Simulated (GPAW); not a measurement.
Crystal: K2S.

```xyz
3
Lattice="0.0000 3.7069 3.7069 3.7069 0.0000 3.7069 3.7069 3.7069 0.0000" Properties=species:S:1:pos:R:3 pbc="T T T"
K     1.8535    1.8535    1.8535
K     5.5604    5.5604    5.5604
S     0.0000    0.0000    0.0000
```

The cell is a database's computed one.

Base run:

```yaml
Program: GPAW 26.7.0
Functional: PBEsol
Potentials_or_basis: PAW data sets generated in the run's folder for this functional
Cutoff: 600 eV
Basis: pw
k_mesh: 6 × 6 × 6
Occupations: fermi-dirac, width 0.05 eV
Spin: no spin polarisation
```

Its results: band gap on the k mesh 2.27 eV, indirect (least direct gap 2.47 eV); pressure -0.6 GPa.

The run is repeated on the same cell with these changes: functional from PBEsol to PBE; potentials or basis from PAW data sets generated in the run's folder for this functional to GPAW PAW data sets (gpaw-data 1.2.1). What comes out?

Band gap on the k mesh 2.37 eV, indirect (least direct gap 2.56 eV); pressure 0.3 GPa.

Wall-clock times with 3 atoms in the input: PBE band structure, 88 s; PBEsol band structure, 93 s. They ran on one thread of Intel Xeon 6975P-C (Granite Rapids). Each time covers all that its run computed. The hosts were shared, so the times are rough.
